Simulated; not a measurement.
# Sensitivity of the gradients in ScTe to the input

Cell: a COD entry (perhaps calculated rather than measured), whose atoms a relaxation with PBE at fixed cell left in place.

```
Sc Te
1.0
     4.12200    0.00000    0.00000
    -2.06100    3.56976    0.00000
     0.00000    0.00000    6.73500
Sc Te
2 2
Direct
  0.00000 0.00000 0.00000
  0.00000 0.00000 0.50000
  0.33333 0.66667 0.25000
  0.66667 0.33333 0.75000
```

Atom numbers follow the list; atoms alike are taken as one site, whose name carries the number of the first.

Reference run. All values are calculated (DFT, PBE, plane waves and PAW (field gradients read without the response of the frozen cores, which leaves them typically 4 to 6 % off), scalar-relativistic, 420 eV cutoff, Γ-centred 8×8×4 k-points, Fermi–Dirac smearing 0.05 eV), not measured.

(1) The input is changed as follows: `scf.algorithm`: not typed → density_mixing; `kpoints.mp_grid.grid`: [8, 8, 4] → [6, 6, 3]; `crystal.symmetry`: not typed → {detect: false}. What happens to V_zz (10²¹ V/m²) and η?

Results:

(1) 

```tsv
site	atom	V_zz reference	η reference	V_zz changed	η changed
Sc	1	-2.93	0.00	-2.97	0.00
Te	3	1.44	0.00	1.89	0.00
```

The largest change of V_zz is on Te, from 1.44 to 1.89. In per cent, |V_zz| changes by +1 on Sc (all sites that start above 2). In the changed run the k-mesh is coarser than the standard one, so its values aren't converged ones.

On the reference run: With no gap above 0.1 eV, as in a metal, the gradients converge slowly in k; expect changes of a tenth or more on a denser mesh. Without spin–orbit coupling the gradients at and beside Te can be off by some per cent, at some sites by more.

Timing: of two timed runs behind this (inputs of 4 atoms), the shorter took 4.9 s of wall time and the longer 11 s, on one thread of Intel Xeon 6975P-C (Granite Rapids). Launch command: `dft run input.yaml --threads 1 --pin off --max-ram 3072MiB --backend cpu --events-out ev --progress --plain --runs-dir out`. The hosts were shared with other jobs. The program was a development build.
